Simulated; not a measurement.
## LiBr: the effect of functional

The system is LiBr.

```
Br Li
1.0
     0.00000    2.80460    2.80460
     2.80460    0.00000    2.80460
     2.80460    2.80460    0.00000
Br Li
1 1
Direct
  0.50000 0.50000 0.50000
  0.00000 0.00000 0.00000
```

The cell isn't the ideal one: volume scaled by 1.06.

Alike in all runs:

```yaml
Program: an electronic-structure code
Task: single point
Potentials_or_basis: all-electron LAPW, scalar-relativistic
Basis_error_allowed: 0.001 eV/atom
k_mesh: 8 × 8 × 8
Occupations: fermi-dirac, width 0.05 eV
Spin: no spin polarisation
```

```csv
functional,cutoff,gap on the mesh (eV),pressure (GPa)
LDA,135 eV (chosen from the basis error),4.40,-3.8
PBEsol,134 eV (chosen from the basis error),?,?
r2SCAN,135 eV (chosen from the basis error),5.55,-1.7
```

**Question.** What does the run with functional PBEsol give?

**Answer.** gap on the mesh 4.53 eV; pressure -2.5 GPa.

Timing: 3 timed runs behind this (inputs of 2 atoms) needed 2.1 to 2.9 s of wall time each, on one thread of Intel Xeon Platinum 8488C (Sapphire Rapids). The hosts were shared, and the program was a development build.
